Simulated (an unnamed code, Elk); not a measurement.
## Convergence of ZrIr

```
Zr Ir
1.0
     3.31800    0.00000    0.00000
     0.00000    3.31800    0.00000
     0.00000    0.00000    3.31800
Zr Ir
1 1
Direct
  0.50000 0.50000 0.50000
  0.00000 0.00000 0.00000
```

Atoms are numbered in the order listed.

Conventional cell: a = 3.318 Å, b = 3.318 Å, c = 3.318 Å, α = 90.00°, β = 90.00°, γ = 90.00°. Around Zr (atom 1) lie 8 Ir at 2.87 Å. Ir (atom 2) is surrounded by 8 Zr at 2.87 Å.

The cell is COD entry 1523583, as deposited and not checked against the literature; nothing was relaxed.

Spin polarisation is left out, and whether a magnetic state lies lower isn't shown here.

Spin–orbit coupling is left out, though it moves levels of the heavy atoms by tenths of an eV or more.

Sphere radii of the base run: Zr 2.41, Ir 2.59 bohr.

Theory: Elk 11.2.3 with local patches, DFT, PBE, all-electron APW+lo, Dirac cores, scalar-relativistic bands.

Numerical set-up: a Γ-centred 9×9×9 k mesh, Fermi–Dirac smearing of 0.0816 eV, R·Kmax = 8 on the mean sphere radius, lmax = 10, no spin polarisation; the unnamed code's LAPW agrees with Elk's plain run of this crystal in finding no gap (where the two part, Elk's levels and gaps are left out). One setting is then changed at a time.

```csv
lmaxo,free energy less the base's (meV/atom),Zr1 1s below the Fermi level (eV),charge in the sphere of Zr1 (e),loops,basis size at Γ
7 (base),0.0,17812.13,37.471,19,198
3,?,17812.11,37.470,19,198
4,0.1,17812.13,37.471,19,198
5,?,17812.13,37.470,19,198
9,-0.2,17812.13,37.471,19,198
```

Give the missing entry: row "3", column "free energy less the base's (meV/atom)".

22.8.

What belongs in the row "5", column "free energy less the base's (meV/atom)"?

1.5.

Wall times with 2 atoms in the input: unnamed code, 41 s, on one thread (processor not recorded). The unnamed code was a development build.
